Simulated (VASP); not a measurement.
# PtS₂, energy difference of two geometries: which settings are enough?

PtS₂, P-3m1 (no. 164), 3 atoms in the cell. PBE, energy difference of two geometries; PAW potentials Pt, S (PBE set). VASP 6.6.1.

Wanted: energy difference within 2.5 meV/atom.

Second geometry: volume scaled by 1.06.

The series start from Plane-wave cutoff (eV): 340; k-point mesh: 7 × 7 × 5; Aspherical gradient terms in the spheres (LASPH): yes; Electronic algorithm: ALGO=Normal; Electronic threshold (eV): 1e-6. Each series keeps the choices made before it, and each single choice may use up half of a tolerance. Times cover all steps of a run.

## Plane-wave cutoff (eV)

| Plane-wave cutoff (eV) | Energy difference (meV/atom) | Time (s) |
|---|---|---|
| 210 | -39.4 | 8.9 |
| 260 | -44.8 | 12 |
| 300 | -44.0 | 12 |
| 340 | -44.0 | 13 |
| 390 | -44.0 | 16 |
| 460 | -44.0 | 23 |
| 550 | -44.0 | 28 |
| 650 (reference) | -44.0 | 38 |

Chosen: 260, the loosest value from which every tighter one stays within half of the tolerance.

## k-point mesh

| k-point mesh | Energy difference (meV/atom) | Time (s) |
|---|---|---|
| 3 × 3 × 2 | -42.8 | 4.9 |
| 4 × 4 × 3 | -43.4 | 5.6 |
| 5 × 5 × 3 | -44.4 | 6.4 |
| 6 × 6 × 4 | -44.8 | 10 |
| 7 × 7 × 5 | -44.8 | 12 |
| 9 × 9 × 6 | -44.5 | 19 |
| 11 × 11 × 7 | -44.6 | 32 |
| 14 × 14 × 9 (reference) | -44.6 | 48 |

Chosen: 4 × 4 × 3.

## Aspherical gradient terms in the spheres (LASPH)

| Aspherical gradient terms in the spheres (LASPH) | Energy difference (meV/atom) | Time (s) |
|---|---|---|
| yes | -43.4 | 5.6 |
| no | -43.3 | 4.4 |

Chosen: yes; no other choice that stays within half of the tolerance saves 30 % of the time.

## Electronic algorithm

| Electronic algorithm | Energy difference (meV/atom) | Time (s) |
|---|---|---|
| ALGO=Normal | -43.4 | 5.6 |
| ALGO=Fast | -43.4 | 6.0 |
| ALGO=VeryFast | -43.4 | 6.6 |
| ALGO=All ISEARCH=1 | -43.4 | 8.3 |
| ALGO=All ISEARCH=0 | -43.4 | 11 |
| ALGO=Damped TIME=0.4 | -43.4 | 9.0 |
| ALGO=Damped TIME=0.1 | -43.4 | 15 |
| ALGO=Old Fast | -43.4 | 7.2 |

Chosen: ALGO=Normal.

## Electronic threshold (eV)

| Electronic threshold (eV) | Energy difference (meV/atom) |
|---|---|
| 0.001 | -43.4 |
| 0.0001 | -43.4 |
| 1e-5 | -43.4 |
| 1e-6 | -43.4 |
| 1e-7 | -43.4 |
| 1e-8 (reference) | -43.4 |

Chosen: 0.001.

## All choices together

| Input | Energy difference (meV/atom) | Time (s) |
|---|---|---|
| the program's defaults (naive) | -44.8 | 2.5 |
| chosen settings | -43.4 | 5.7 |
| reference settings throughout | -43.9 | 247 |

The tolerance is met.

The naive input against the chosen one: 5 × 5 × 3 k points instead of 4 × 4 × 3; ISMEAR left to the program instead of 0; SIGMA left to the program instead of 0.03; PREC left to the program instead of Accurate; LASPH left to the program instead of yes; LREAL left to the program instead of no; ALGO left to the program instead of Normal; EDIFF left to the program instead of 0.001; NELM left to the program instead of 120.

## The input

INCAR:
```
SYSTEM = PtS2
ALGO = Normal
EDIFF = 0.001
EFERMI = MIDGAP
ENCUT = 260
GGA = PE
GGA_COMPAT = .False.
ISIF = 2
ISMEAR = 0
LASPH = .True.
LCHARG = .False.
LREAL = .False.
LWAVE = .False.
NELM = 120
PREC = Accurate
SIGMA = 0.03
```

KPOINTS:
```
Automatic mesh
0
Gamma
  4 4 3
  0 0 0
```

POSCAR.step1:
```
PtS2
1.0
    3.5432000000      0.0000000000      0.0000000000
   -1.7716000000      3.0685012107      0.0000000000
    0.0000000000      0.0000000000      5.0388000000
Pt S
1 2
Direct
    0.0000000000      0.0000000000      0.0000000000
    0.6666666667      0.3333333333      0.7730000000
    0.3333333333      0.6666666667      0.2270000000
```

POSCAR.step2:
```
PtS2
1.0
    3.6126921524      0.0000000000      0.0000000000
   -1.8063460762      3.1286831800      0.0000000000
    0.0000000000      0.0000000000      5.1376250896
Pt S
1 2
Direct
    0.0000000000      0.0000000000      0.0000000000
    0.6666666667      0.3333333333      0.7730000000
    0.3333333333      0.6666666667      0.2270000000
```

Commands (each step's output is kept before the next begins):
```
cat potpaw_PBE.64/Pt/POTCAR potpaw_PBE.64/S/POTCAR > POTCAR
cp POSCAR.step1 POSCAR
mpirun -np 1 vasp_std > vasp.out
cp POSCAR.step2 POSCAR
mpirun -np 1 vasp_std > vasp.out
```

The naive input happens to agree within the tolerance here, in 2.5 s.

The chosen input took VASP 6.6.1 5.7 s on 1 core (Intel Xeon 6975P-C (Granite Rapids)), a shared host.

## An input that fails: tetrahedra on too few k points

VASP's message: IBZKPT: tetrahedron method fails for NKPT<4. NKPT = 1.

k mesh: 7 × 7 × 5 becomes 1 × 1 × 1.

Changes against the starting input:
```
- ISMEAR = 0
- NELM = 120
+ ISMEAR = -5
+ NELM = 83
```
